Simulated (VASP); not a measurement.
# Si2N2O (Sinoite) (Cmc2_1) in VASP: a series of runs

One crystal, Si2N2O (Sinoite), is run at these levels: PBEsol; tasks: dielectric tensor.

Everything below comes from runs of VASP 6.6.1. Logs are shortened: lines on timing, memory, paths and dates and some standing lists are left out, and cuts for length are marked.

## (1) The crystal as given

Symmetry: Cmc2_1, No. 36, orthorhombic system. The conventional cell has a = 8.869 Å, b = 5.493 Å, c = 4.849 Å, α = 90.00°, β = 90.00°, γ = 90.00°. Si (site symmetry 1) has 1 O at 1.65 Å and 3 N at 1.67 to 1.76 Å as nearest neighbours. Around O (site symmetry m) lie 2 Si at 1.65 Å. N (site symmetry 1) has 3 Si at 1.67 to 1.76 Å as nearest neighbours.

## (2) Dielectric tensor, PBEsol

INCAR

```
ALGO     = Normal         # electronic algorithm
EDIFF    = 1E-8           # SCF threshold, eV
ENCUT    = 400            # plane-wave cutoff, eV
GGA      = PS             # functional
ISIF     = 2              # what is computed and relaxed
ISMEAR   = 0              # smearing method
LASPH    = T              # aspherical terms in the spheres
LCHARG   = F              # write CHGCAR
LEPSILON = T              # dielectric tensor by DFPT
LREAL    = F              # projectors in reciprocal space
LWAVE    = F              # write WAVECAR
NELM     = 100            # most SCF steps
PREC     = Accurate       # precision mode
SIGMA    = 0.01           # smearing width, eV
```

KPOINTS

```
k-points
0
Gamma
  5 5 5
```

POSCAR

```
Si2N2O
1.0
    4.4345000000     -2.7465000000      0.0000000000
    4.4345000000      2.7465000000      0.0000000000
    0.0000000000      0.0000000000      4.8490000000
Si O N
4 2 4
Direct
    0.0278000000      0.3338000000      0.2310000000
    0.9722000000      0.6662000000      0.7310000000
    0.6662000000      0.9722000000      0.2310000000
    0.3338000000      0.0278000000      0.7310000000
    0.7875000000      0.2125000000      0.2700000000
    0.2125000000      0.7875000000      0.7700000000
    0.0913000000      0.3441000000      0.8760000000
    0.9087000000      0.6559000000      0.3760000000
    0.6559000000      0.9087000000      0.8760000000
    0.3441000000      0.0913000000      0.3760000000
```

Potentials or basis: VASP PAW PBE potentials, release 64 (Si, O, N).

Started as:

```bash
> cat potpaw_PBE.64/Si/POTCAR potpaw_PBE.64/O/POTCAR potpaw_PBE.64/N/POTCAR > POTCAR
> mpirun -np 1 vasp_std > vasp.out
```

OUTCAR:

```text
EDIFF = 1E-8
   ENCUT = 400
   GGA = PS
   ISIF = 2
   ISMEAR = 0
   LASPH = T
   LEPSILON = T
   LREAL = F
   NELM = 100
   PREC = Accurate

 Found     27 irreducible k-points:

 Following reciprocal coordinates:
            Coordinates               Weight
  0.000000  0.000000  0.000000      1.000000
  0.200000 -0.000000  0.000000      4.000000
  0.400000  0.000000  0.000000      4.000000
  0.200000  0.200000  0.000000      2.000000
  0.400000  0.200000  0.000000      4.000000
 -0.400000  0.200000  0.000000      4.000000
   k-points           NKPTS =     27   k-points in BZ     NKDIM =     27   number of bands    NBANDS=     30
   number of dos      NEDOS =    301   number of ions     NIONS =     10
   total plane-waves  NPLWV =  41472
   dimension x,y,z NGX =    36 NGY =   36 NGZ =   32
   dimension x,y,z NGXF=    72 NGYF=   72 NGZF=   64
   ions per type =               4   2   4
   NGX,Y,Z   is equivalent  to a cutoff of  11.47, 11.47, 10.97 a.u.
   NGXF,Y,Z  is equivalent  to a cutoff of  22.95, 22.95, 21.94 a.u.
 SYSTEM =  unknown system
   PREC   = accura    normal or accurate (medium, high low for compatibility)
   ISTART =      0    job   : 0-new  1-cont  2-samecut
   ICHARG =      2    charge: 1-file 2-atom 10-const
   ISPIN  =      1    spin polarized calculation?
   LNONCOLLINEAR =      F non collinear calculations
   LSORBIT =      F    spin-orbit coupling
   LASPH  =      T    aspherical Exc in radial PAW
   ENCUT  =  400.0 eV  29.40 Ry    5.42 a.u.   8.51  8.51  7.91*2*pi/ulx,y,z
   NELM   =    100;   NELMIN=  2; NELMDL= -5     # of ELM steps
   EDIFF  = 0.1E-07   stopping-criterion for ELM
   LREAL  =      F    real-space projection
   EDIFFG = 0.1E-06   stopping-criterion for IOM
   NSW    =      0    number of steps for IOM
   IBRION =     -1    ionic relax: 0-MD 1-quasi-New 2-CG
   NFREE  =      0    steps in history (QN), initial steepest desc. (CG)
   ISIF   =      2    stress and relaxation
   ISYM   =      2    0-nonsym 1-usesym 2-fastsym
   POTIM  = 0.5000    time-step for ionic-motion
   TEBEG  =    0.0;   TEEND  =   0.0 temperature during run
   PSTRESS=    0.0 pullay stress
   NELECT =      48.0000    total number of electrons
   NUPDOWN=      -1.0000    fix difference up-down
   EMIN   =  10.00;   EMAX   =-10.00  energy-range for DOS
   EFERMI =   0.00;   METHOD = LEGACY
   ISMEAR =     0;   SIGMA  =   0.01  broadening in eV -4-tet -1-fermi 0-gaus
   EFERMI_NEDOS =   21; number of points for ismear=-14 and -15
   IALGO  =     38    algorithm
   IMIX   =      4    mixing-type and parameters
     AMIX     =   0.40;   BMIX     =  1.00
     AMIX_MAG =   1.60;   BMIX_MAG =  1.00
  volume/ion in A,a.u.               =      11.81        79.71
  Fermi-wavevector in a.u.,A,eV,Ry     =   1.212606  2.291493 20.006192  1.470414
  Thomas-Fermi vector in A             =   2.348085
   LORBIT       =      0    0 simple, 1 ext, 2 COOP (PROOUT), +10 PAW based schemes
   GGA     = PS    functional components
   LHFCALC =     F    Hartree Fock is set to
   AEXX    =    0.0000 exact exchange contribution
   IVDW    =     0    specifies the selected vdW correction
   LEPSILON=     T    determine dielectric tensor
   LRPA    =     F    only Hartree local field effects (RPA)
 non-spin polarized calculation
 Gauss-broadening in eV      SIGMA  =   0.01
  energy-cutoff  :      400.00
  volume of cell :      118.12
 maximum number of plane-waves:      2167
 NGX is ok and might be reduce to    36
   NGX = 17   NGY = 17   NGZ = 15

--------------------------------------- Ionic step        1  -------------------------------------------

 number of electron      47.9999999 magnetization

 E-fermi :   4.0399     XC(G=0): -10.0095

 val. band max:        3.9635906070   @ k =   0.0000   0.0000   0.0000
 cond. band min:       9.0607376736   @ k =   0.0000   0.0000   0.0000
 fundamental gap:      5.0971470666
 Fermi energy:         4.0398820180

 k-point     1 :       0.0000    0.0000    0.0000
  band No.  band energies     occupation
      1     -15.0713      2.00000
      2     -14.4539      2.00000
      3     -12.2963      2.00000
      4     -10.5750      2.00000
      5     -10.5398      2.00000
      6     -10.4180      2.00000
[... 22 lines left out ...]
     29      11.8599      0.00000
     30      12.3218      0.00000

 k-point     2 :       0.2000   -0.0000    0.0000
  band No.  band energies     occupation
      1     -14.9983      2.00000
      2     -14.4626      2.00000
      3     -12.2947      2.00000
      4     -11.2506      2.00000
      5     -10.3646      2.00000
      6     -10.0986      2.00000
[... 22 lines left out ...]
     29      11.7083      0.00000
     30      12.1697      0.00000

 k-point     3 :       0.4000    0.0000    0.0000
  band No.  band energies     occupation
      1     -14.8499      2.00000
      2     -14.4979      2.00000
      3     -12.2516      2.00000
      4     -11.8052      2.00000
      5     -10.2159      2.00000
      6     -10.0537      2.00000
[... 22 lines left out ...]
     29      11.8714      0.00000
     30      12.4111      0.00000

 k-point     4 :       0.2000    0.2000    0.0000
  band No.  band energies     occupation
      1     -14.9566      2.00000
      2     -14.4601      2.00000
      3     -12.5723      2.00000
      4     -10.5535      2.00000
      5     -10.5530      2.00000
      6     -10.3856      2.00000
[... 22 lines left out ...]
     29      11.6988      0.00000
     30      12.2357      0.00000

 k-point     5 :       0.4000    0.2000    0.0000
  band No.  band energies     occupation
      1     -14.8192      2.00000
      2     -14.4806      2.00000
      3     -12.7210      2.00000
      4     -11.1103      2.00000
      5     -10.3900      2.00000
      6     -10.1147      2.00000
[... 22 lines left out ...]
     29      11.8028      0.00000
     30      12.1754      0.00000

 k-point     6 :      -0.4000    0.2000    0.0000
  band No.  band energies     occupation
      1     -14.7814      2.00000
      2     -14.4908      2.00000
      3     -12.5600      2.00000
      4     -11.6029      2.00000
      5     -10.2204      2.00000
      6     -10.0798      2.00000
[... 22 lines left out ...]
     29      12.0806      0.00000
     30      12.2222      0.00000

 [... further k-points ...]

  FORCE on cell =-STRESS in cart. coord.  units (eV):
  Direction    XX          YY          ZZ          XY          YZ          ZX
  --------------------------------------------------------------------------------------
  -------------------------------------------------------------------------------------
  Total       -2.4485841      3.2846881     -2.2598277      0.0000000      0.0000000      0.0000000
  in kB      -33.2138464     44.5551870    -30.6534572      0.0000000      0.0000000      0.0000000
  external PRESSURE =      -6.4373722 kB  Pullay stress =       0.0000000 kB

 VOLUME and BASIS-vectors are now :
 -----------------------------------------------------------------------------
  energy-cutoff  :      400.00
  volume of cell :      118.12
      direct lattice vectors                 reciprocal lattice vectors
     4.434500000 -2.746500000  0.000000000     0.112752283 -0.182049882  0.000000000
     4.434500000  2.746500000  0.000000000     0.112752283  0.182049882  0.000000000
     0.000000000  0.000000000  4.849000000     0.000000000  0.000000000  0.206228088

 POSITION                                       TOTAL-FORCE (eV/Angst)
 -----------------------------------------------------------------------------------
      1.60352      0.84043      1.12012        -1.706448     -0.754825     -1.254117
      7.26548     -0.84043      3.54462         1.706448      0.754825     -1.254117
      7.26548      0.84043      1.12012         1.706448     -0.754825     -1.254117
      1.60352     -0.84043      3.54462        -1.706448      0.754825     -1.254117
      4.43450     -1.57924      1.30923        -0.000000     -0.110381      0.136609
      4.43450      1.57924      3.73373        -0.000000      0.110381      0.136609
      1.93078      0.69432      4.24772        -0.539927     -0.745851      1.185813
      6.93822     -0.69432      1.82322         0.539927      0.745851      1.185813
      6.93822      0.69432      4.24772         0.539927     -0.745851      1.185813
      1.93078     -0.69432      1.82322        -0.539927      0.745851      1.185813
 -----------------------------------------------------------------------------------
    total drift:                               -0.000001     -0.000000     -0.001852

  FREE ENERGIE OF THE ION-ELECTRON SYSTEM (eV)
  ---------------------------------------------------
  free  energy   TOTEN  =       -84.8458663820 eV

  energy  without entropy=      -84.8458663820  energy(sigma->0) =      -84.84586638

 HEAD OF MICROSCOPIC STATIC DIELECTRIC TENSOR (INDEPENDENT PARTICLE, excluding Hartree and local field effects)
 ------------------------------------------------------
           3.338653     0.000000     0.000000
           0.000000     3.590184     0.000000
           0.000000     0.000000     3.701865
 ------------------------------------------------------

 Free energy of the ion-electron system (eV)
  ---------------------------------------------------
  ---------------------------------------------------
  free energy    TOTEN  =        -0.76513128 eV

  energy without entropy =       -0.76513128

------------------------ aborting loop because EDIFF is reached ----------------------------------------

--------------------------------------- Ionic step        2  -------------------------------------------

------------------------ aborting loop because EDIFF is reached ----------------------------------------

--------------------------------------- Ionic step        3  -------------------------------------------

 Free energy of the ion-electron system (eV)
  ---------------------------------------------------
  ---------------------------------------------------
  free energy    TOTEN  =        -0.90177659 eV

  energy without entropy =       -0.90177659

------------------------ aborting loop because EDIFF is reached ----------------------------------------

 PIEZOELECTRIC TENSOR FIELD DIRECTION 3  (e Angst)
 -----------------------------------------------------------------------------
    -1.03468  0.00000  0.00000           ( -0.08043  0.00000  0.00000)
     0.00000 -3.29700  0.00000           (  0.00000 -0.17837  0.00000)
     0.00000  0.00000  3.80334           (  0.00000  0.00000  0.18122)

 PIEZOELECTRIC TENSOR FIELD DIRECTION 3  (C/m^2)
 -----------------------------------------------------------------------------
    -0.14035  0.00000  0.00000
     0.00000 -0.44722  0.00000
     0.00000  0.00000  0.51590

 MACROSCOPIC STATIC DIELECTRIC TENSOR (including local field effects in DFT)
 ------------------------------------------------------
           3.170899     0.000000     0.000000
           0.000000     3.417427     0.000000
           0.000000     0.000000     3.565013
 ------------------------------------------------------

 PIEZOELECTRIC TENSOR (including local field effects)  for field in x, y, z        (e  Angst)
          XX          YY          ZZ          XY          YZ          ZX
  --------------------------------------------------------------------------------
  x     0.00000     0.00000     0.00000     0.00000     0.00000    -1.16609
  y     0.00000     0.00000     0.00000     0.00000    -3.29425     0.00000
  z    -1.03468    -3.29700     3.80334     0.00000     0.00000     0.00000

 PIEZOELECTRIC TENSOR (including local field effects)  for field in x, y, z        (C/m^2)
          XX          YY          ZZ          XY          YZ          ZX
  --------------------------------------------------------------------------------
  x     0.00000     0.00000     0.00000     0.00000     0.00000    -0.15817
  y     0.00000     0.00000     0.00000     0.00000    -0.44685     0.00000
  z    -0.14035    -0.44722     0.51590     0.00000     0.00000     0.00000

 BORN EFFECTIVE CHARGES (including local field effects) (in |e|, cummulative output)
 ---------------------------------------------------------------------------------
 ion    1
    1     3.28759    -0.02283    -0.01431
    2     0.37109     3.28708     0.03642
    3     0.11480     0.00595     3.37992
 ion    2
    1     3.28759    -0.02283     0.01431
    2     0.37109     3.28708    -0.03642
    3    -0.11480    -0.00595     3.37992
 ion    3
    1     3.28759     0.02283     0.01431
    2    -0.37109     3.28708     0.03642
    3    -0.11480     0.00595     3.37992
 ion    4
    1     3.28759     0.02283    -0.01431
    2    -0.37109     3.28708    -0.03642
    3     0.11480    -0.00595     3.37992
 ion    5
    1    -3.47688     0.00000     0.00000
    2     0.00000    -1.21230    -0.03092
    3     0.00000     0.00794    -1.24990
 ion    6
    1    -3.47688     0.00000     0.00000
    2     0.00000    -1.21230     0.03092
    3     0.00000    -0.00794    -1.24990
 ion    7
    1    -1.54915    -0.51540     0.31012
    2    -0.51985    -2.68092    -0.07244
    3     0.22085    -0.10914    -2.75497
 ion    8
    1    -1.54915    -0.51540    -0.31012
    2    -0.51985    -2.68092     0.07244
    3    -0.22085     0.10914    -2.75497
 ion    9
    1    -1.54915     0.51540    -0.31012
    2     0.51985    -2.68092    -0.07244
    3    -0.22085    -0.10914    -2.75497
 ion   10
    1    -1.54915     0.51540     0.31012
    2     0.51985    -2.68092     0.07244
    3     0.22085     0.10914    -2.75497
```

It took 5.5 min on 1 thread of Intel Xeon 6975P-C (Granite Rapids), shared host; peak memory 0.39 GiB.

These settings aren't checked as converged: the numbers below hold their error.

Results:

- Band gap on the k mesh: 5.10 eV, direct
- Electronic dielectric tensor (diagonal): 3.17, 3.42, 3.57
- Born charges (mean of the diagonal): Si +3.32; O -1.98; N -2.33 e

Caveat: the cutoff is under 1.25 times the usual one of these potentials, so pressure, stress and relaxed cells hold a basis-set (Pulay) error; the PAW data sets were made with another functional, which shifts forces and pressure a little.

(Part 1 of 3 ends here.)
